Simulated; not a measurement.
## Work and stress of cleavage in Al2O3

All numbers below come from DFT r2SCAN, scalar-relativistic, plane waves, PAW. Settings: plane waves to 500 eV, k-mesh 6×6×3 (Γ-centred), Gaussian smearing 0.05 eV. No spin polarisation. Energies are free energies at this smearing, counted from the undisturbed cell; pressure is positive in compression.

The undisturbed cell (relaxed at this level):

```
Al O
1.0
    -4.75914    0.00000    0.00000
    -2.37957   -4.12154    0.00000
    -2.37957   -1.37385    8.66327
Al O
8 12
Direct
  0.07404 0.07404 0.45142
  0.57404 0.57404 0.95142
  0.17596 0.17596 0.14568
  0.67596 0.67596 0.64568
  0.42596 0.42596 0.39568
  0.92596 0.92596 0.89568
  0.32404 0.32404 0.70142
  0.82404 0.82404 0.20142
  0.31861 0.62500 0.79855
  0.81861 0.12500 0.29855
  0.93139 0.31861 0.79855
  0.43139 0.81861 0.29855
  0.62500 0.93139 0.79855
  0.12500 0.43139 0.29855
  0.18139 0.87500 0.04855
  0.68139 0.37500 0.54855
  0.56861 0.18139 0.04855
  0.06861 0.68139 0.54855
  0.87500 0.56861 0.04855
  0.37500 0.06861 0.54855
```

The cut lies on the cell's a–b face, a (0 0 1) plane (indices in the standard cell, whose axes needn't be the Cartesian ones shown) of area 19.61 Å², between layers 0.84 Å apart. Vector c is lengthened by d along the normal with the atoms' Cartesian places fixed: one unrelaxed cut a cell. The traction is positive where the two halves pull on each other.

| d (Å) | energy (J/m²) | traction (GPa) |
| --- | --- | --- |
| -0.30 | 1.70 | -120.6 |
| 0.00 | 0.00 | 0.0 |
| 0.25 | 0.88 | 65.2 |
| 0.50 | 3.00 | 100.0 |
| 1.00 | 8.39 | 103.9 |
| 1.50 | 12.15 | 42.3 |
| 2.00 | 13.34 | 12.8 |
| 3.00 | 14.05 | 3.6 |
| 4.50 | 14.33 | 1.0 |
| 6.00 | 14.42 | 0.4 |

What are the work of separation and the cleavage stress, and do they fit the universal binding curve?

The energy levels off near W ≈ 14.42 J/m² (the traction is down to 0.4 GPa), the energy of the two unrelaxed faces, 7.21 J/m² each on average. The largest sampled traction is 103.9 GPa at d = 1.00 Å, and a parabola through it and its two neighbours peaks at σ_max ≈ 110.3 GPa, d ≈ 0.78 Å. The curve E = W[1 − (1 + d/ℓ)exp(−d/ℓ)] peaks in traction at d = ℓ with σ_max = W/(eℓ); with 1 J/m² per Å = 10 GPa this W and σ_max give ℓ = 0.48 Å. A parabola through that curve at the same three d peaks at -2.98 Å, against 0.78 Å here, so the traction peaks further out than on that curve. The cut parts unlike faces (Al and O); in an ionic crystal that makes them polar, and the energy then depends on the thickness of the slab. The opened faces are metallic here, and spin polarisation, left out, could lower W. Real crystals break at far lower stress, because cracks concentrate it, and on the plane of lowest W, which needn't be this one.

The cut is rigid; relaxing the faces lowers these energies and usually the stresses.

The gap closes along the scan, which can put kinks into the curve.

Cost: 10 runs of about 13 core-minutes in all, on Intel Xeon 6975P-C (Granite Rapids) (shared hosts).